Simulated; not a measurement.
Does relaxation matter for the field gradients of CaF2 with Ag replacing Ca?

Start: a supercell of CaF2 (fluorite type, Fm-3m) built from a measured structure from the Crystallography Open Database (COD), with all atoms left at the host's positions.

```
Ag Ca F
1.0
     0.00000    5.46200    5.46200
     5.46200    0.00000    5.46200
     5.46200    5.46200    0.00000
Ag Ca F
1 7 16
Direct
  0.00000 0.00000 0.00000
  0.00000 0.00000 0.50000
  0.00000 0.50000 0.00000
  0.00000 0.50000 0.50000
  0.50000 0.00000 0.00000
  0.50000 0.00000 0.50000
  0.50000 0.50000 0.00000
  0.50000 0.50000 0.50000
  0.12500 0.12500 0.12500
  0.12500 0.12500 0.62500
  0.12500 0.62500 0.12500
  0.12500 0.62500 0.62500
  0.62500 0.12500 0.12500
  0.62500 0.12500 0.62500
  0.62500 0.62500 0.12500
  0.62500 0.62500 0.62500
  0.37500 0.37500 0.37500
  0.37500 0.37500 0.87500
  0.37500 0.87500 0.37500
  0.37500 0.87500 0.87500
  0.87500 0.37500 0.37500
  0.87500 0.37500 0.87500
  0.87500 0.87500 0.37500
  0.87500 0.87500 0.87500
```

Sites (sets of like atoms) are named by element and the number of their first atom in this list.

The numbers come from a DFT calculation (PBE, plane waves and PAW, scalar-relativistic, 420 eV cutoff, Γ-centred 3×3×3 k-points, Fermi–Dirac smearing 0.01 eV, cell charge -1).

The largest force at the start is 1.2 eV/Å. Relaxing the ions at fixed cell moves them by 0.145 Å at most (atom 24, F) and 0.088 Å rms.

```json
{"site": "Ag", "atom": "1", "moved (Å)": "0.000", "first shell before": "8 F at 2.37 Å", "first shell after": "8 F at 2.51 Å", "V_zz before (10²¹ V/m²)": "0.00", "η before": "–"}
{"site": "Ca2", "atom": "2", "moved (Å)": "0.000", "first shell before": "8 F at 2.37 Å", "first shell after": "8 F at 2.32–2.38 Å", "V_zz before (10²¹ V/m²)": "0.69", "η before": "0.99"}
{"site": "F9", "atom": "9", "moved (Å)": "0.145", "first shell before": "1 Ag at 2.37 Å, 3 Ca at 2.37 Å", "first shell after": "3 Ca at 2.32 Å, 1 Ag at 2.51 Å", "V_zz before (10²¹ V/m²)": "0.090", "η before": "0.00"}
{"site": "F12", "atom": "12", "moved (Å)": "0.046", "first shell before": "4 Ca at 2.37 Å", "first shell after": "4 Ca at 2.32–2.38 Å", "V_zz before (10²¹ V/m²)": "0.18", "η before": "0.00"}
```

Problem. What are V_zz and η after the relaxation?

Solution. 

```csv
site,atom,V_zz after,η after,change of V_zz
Ag,1,0.00,–,0.00
Ca2,2,1.03,0.48,+0.34
F9,9,0.32,0.00,+0.23
F12,12,-0.44,0.00,-0.62
```

The largest change of V_zz is on F12, from 0.18 to -0.44. In per cent, |V_zz| changes by +48 on Ca (all sites that start above 0.5). On Ca2 V_xx and V_yy change places (or their axes turn by over 50°), so the two values of η hide a larger change. V_zz changes sign on F12 (same axis). Other sites without a gradient aren't listed.

The defect repeats with the cell of 24 atoms, so it feels its images: sites between two images don't show the values beside a lone defect, and zeros or small values of η there can come from the images' arrangement. A uniform background compensates the cell's charge. Without spin–orbit coupling (the program notes it for Ag) the gradients can shift by some per cent, and by up to a factor of two, as the program warns.
Before: The neighbours have not yet relaxed around the defect (largest force 1.2 eV/Å), so a real crystal will differ.
After: The relaxation keeps the site symmetry m-3m of the start, so the impurity can't leave its site; a start off the site could end lower.

Cost: of two timed runs behind this (inputs of 24 atoms), the shorter took 24 s of wall time and the longer 43 s, on one thread of Arm Neoverse V1. Launch command: `dft run input.yaml --threads 1 --pin off --max-ram 2560MiB --backend cpu --events-out ev --progress --plain --runs-dir out`. The machines were shared, so the times are rough. The program was a development build.
